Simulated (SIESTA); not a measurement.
Slab: HfSeS, a slab with vacuum.

```
CELL_PARAMETERS angstrom
3.70204 0.00000 0.00000
-1.85102 3.20606 0.00000
0.00000 0.00000 24.25566
ATOMIC_POSITIONS crystal
S 0.33333 0.66667 0.30921
Hf 0.66667 0.33333 0.36586
Se 0.00000 0.00000 0.43175
S 0.33333 0.66667 0.56825
Hf 0.66667 0.33333 0.62490
Se 0.00000 0.00000 0.69079
```

Base run:

```yaml
Program: SIESTA 5.4.2
Functional: PBE
Potentials_or_basis: PseudoDojo 0.4 standard (PBE files)
Basis: DZP (energy shift 0.003 Ry; two zetas on semicore shells)
Grid_cutoff: 800 Ry
Energy_shift: 0.003 Ry
k_mesh: 8 × 8 × 1
Occupations: fermi-dirac, width 0.05 eV
Spin: no spin polarisation
```

Its results: band gap on the k mesh 0.70 eV, indirect (least direct gap 1.41 eV); largest force 0.613 eV/Å.

Problem. The run is repeated on the same cell with these changes: hubbard terms from none to Hf d U = 4 eV. What comes out?

Solution. Band gap on the k mesh 1.51 eV, indirect (least direct gap 2.32 eV); largest force 0.907 eV/Å.

The U term pushes filled and empty states of the shell apart.

Caveats: spin-orbit coupling is left out, which moves the levels of the heavy elements; the basis of atomic orbitals isn't converged, which shifts pressures, moduli and gaps.

A k mesh can miss the band edges.

Wall-clock times with 6 atoms in the input: PBE single point, 2.2 min; PBE+U single point, 3 min. They ran on one thread of Arm Neoverse V2. Launch command of the longer: `siesta < HfSeS.fdf > HfSeS.out 2>&1`. This isn't a like-for-like benchmark. The hosts were shared with other jobs, which can slow a run.
